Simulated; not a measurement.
How much do the gradients of Ta₂Be₁₇ depend on the method?

Cell: a computed structure from the Materials Project (it need not be an observed phase).

Space group R-3m:H (No. 166); a = 7.3549, c = 10.7015 Å, γ = 120.00°.

```csv
site,Wyckoff,site symmetry,x,y,z
Ta,6c,3m,0.0000,0.0000,0.8404
Be3,6c,3m,0.0000,0.0000,0.5991
Be5,9e,.2/m,0.1667,0.3333,0.3333
Be8,18g,.2,0.0000,0.7043,0.5000
Be14,18h,.m,0.6610,0.8305,0.6779
```

One atom of each set is listed; the run and its k-mesh use a cell of 19 atoms with edges of 5.55, 5.55, 5.55 Å.

First run. Computed with an electronic-structure code: DFT, PBE, plane waves and PAW, scalar-relativistic, 420 eV cutoff, Γ-centred 6×6×6 k-points, Fermi–Dirac smearing 0.05 eV.

```
site  V_zz (10²¹ V/m²)     η
  Ta              2.77  0.00
 Be3             -0.23  0.00
 Be5              0.15  0.20
 Be8              0.27  0.94
Be14             0.096  0.57
```

Second run. The same atoms and settings, except that the functional is r2SCAN and the cutoff is 500 eV.

Q: What does the second run give?

A: 

```tsv
site	V_zz	η	change of V_zz
Ta	2.38	0.00	-0.39
Be3	-0.21	0.00	+0.02
Be5	0.14	0.22	-0.01
Be8	0.25	0.93	-0.02
Be14	0.091	0.72	-0.01
```

The largest change of V_zz is on Ta, from 2.77 to 2.38. In per cent, |V_zz| changes by -14 on Ta (all sites that start above 2).

The run finds no gap above 0.1 eV (a metal, or nearly one), so the gradients can move by 10 % or more with the k-mesh. Without spin–orbit coupling the gradients at and beside Ta can be off by some per cent, at some sites by more. With these PAW files V_zz is typically within 2 to 3 % of all-electron values, but misses above 10 % occur on Ta.

Run times: of two timed runs behind this (inputs of 19 atoms), the shorter took 23 s of wall time and the longer 37 s, on one thread of Arm Neoverse V2. Launch command: `dft run input.yaml --threads 1 --pin off --max-ram 2560MiB --backend cpu --events-out ev --progress --plain --runs-dir out`. The hosts were shared with other jobs. The program was a development build.
